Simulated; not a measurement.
All numbers below come from DFT PBE, scalar-relativistic, plane waves, PAW, and for the lanthanide a 4f-in-core norm-conserving potential. Cutoff 630 eV, Γ-centred meshes of about 0.25 Å⁻¹ or finer for metals and 0.3 Å⁻¹ for insulators (2π included), Gaussian smearing. No spin polarisation.

Temperature and zero-point effects are left out.

Two forms of DyAg were relaxed alike.

A.

```yaml
crystal:
  lattice:
    - [3.85205, 0.00000, 0.00000]
    - [-1.92602, 3.33597, 0.00000]
    - [0.00000, 0.00000, 4.09691]
  atoms:
    - { symbol: Dy, position: [0.00000, 0.00000, 0.50000] }
    - { symbol: Ag, position: [0.66667, 0.33333, 0.00000] }
```

B.

```yaml
crystal:
  lattice:
    - [3.62736, 0.00000, 0.00000]
    - [0.00000, 3.62736, 0.00000]
    - [0.00000, 0.00000, 3.62736]
  atoms:
    - { symbol: Dy, position: [0.00000, 0.00000, 0.00000] }
    - { symbol: Ag, position: [0.50000, 0.50000, 0.50000] }
```

Task: Which is lower in energy, and by how much?

Result: B is lower, by 213 meV/atom. A has the tungsten carbide type, space group P-6m2 (No. 187), 26.3 Å³/atom and no gap on its mesh; B has the caesium chloride type, space group Pm-3m (No. 221), 23.9 Å³/atom and no gap. Counting all near atoms (those within 1.25 times the shortest distance at each site; a plus sign parts nearer from farther groups), A has Dy 6, Ag 6 and B has Dy 8+6, Ag 8+6. The denser one is the lower, and pressure would at first widen the difference. Both come from trial cells of a structure search. B has the structure into which a cell as deposited in COD relaxes.

With atoms moved at random, B ended within 5 meV/atom of its own energy, in a cell of lower symmetry. Other cells relaxed within their symmetry can be saddle points.

The lanthanide is trivalent by construction, without f bands, f moments or other valences.

Wall-clock times, where recorded: PBE cell relaxation (4 runs, 2 atoms), 11 to 43 s each on one thread; PBE phonon run, 6.3 min on 3 threads. They ran on AMD EPYC 9R45 (Zen 5). Launch command of the longest: `dft run input.yaml --threads 3 --pin off --max-ram 8448MiB --backend cpu --events-out ev --progress --plain --runs-dir out`. The times give a sense of scale, and aren't a controlled comparison. The hosts were shared, and the program was a development build.
